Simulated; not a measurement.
All cells below were computed with PBE (plane-wave PAW, no spin polarisation, atoms fixed as given).

Problem. Which of them gave these results: no gap, pressure -3.2 GPa, largest force 0.00 eV/Å, largest positive Bader charge +1.22 e?
A.
BaGaGeH (420 eV, 9×9×7 mesh on the cell that ran, as a rule the primitive one, fermi-dirac 0.1 eV)
```
Ba H Ge Ga
1.0
     4.40227    0.00000    0.00000
    -2.20113    3.81248    0.00000
     0.00000    0.00000    5.18115
Ba H Ge Ga
1 1 1 1
Direct
  0.00000 0.00000 0.00000
  0.66670 0.33330 0.90560
  0.33330 0.66670 0.44020
  0.66670 0.33330 0.55850
```
B.
AlP (420 eV, 8×8×8 mesh on the cell that ran, as a rule the primitive one, fermi-dirac 0.1 eV)
```cif
data_structure
_symmetry_space_group_name_H-M 'F-43m'
_symmetry_Int_Tables_number 216
_cell_length_a 5.4279
_cell_length_b 5.4279
_cell_length_c 5.4279
_cell_angle_alpha 90.000
_cell_angle_beta 90.000
_cell_angle_gamma 90.000
_cell_volume 159.92
loop_
_atom_site_label
_atom_site_type_symbol
_atom_site_symmetry_multiplicity
_atom_site_Wyckoff_symbol
_atom_site_fract_x
_atom_site_fract_y
_atom_site_fract_z
_atom_site_occupancy
Al1 Al 4 a 0.00000 0.00000 0.00000 1
P1 P 4 d 0.25000 0.25000 0.75000 1
```
C.
Al2Cu (420 eV, 10×10×10 mesh on the cell that ran, as a rule the primitive one, fermi-dirac 0.1 eV)
Space group Fm-3m (No. 225). a = 5.855 Å, b = 5.855 Å, c = 5.855 Å, α = 90.00°, β = 90.00°, γ = 90.00°
```csv
atom,site,symmetry,x,y,z
Cu,4a,m-3m,0.0000,0.0000,0.0000
Al,8c,-43m,0.2500,0.7500,0.7500
```

Solution. C. The others gave BaGaGeH: gap 0.28 eV, -0.4 GPa; AlP: gap 1.55 eV, 4.0 GPa.

Origins: BaGaGeH, a known structure type with other elements, at an estimated volume; Al2Cu, a known structure type with other elements, at an estimated volume; AlP, a database entry at a rescaled volume. Caveats for one or more cells: an odd or shifted mesh can miss the band edges, so this level's true gap may be smaller; the gap is not wide against the smearing.

Cost: 3 timed runs behind this (inputs of 2 to 4 atoms) needed 22 to 58 s of wall time each, on one thread (processor not recorded). The program was a development build.
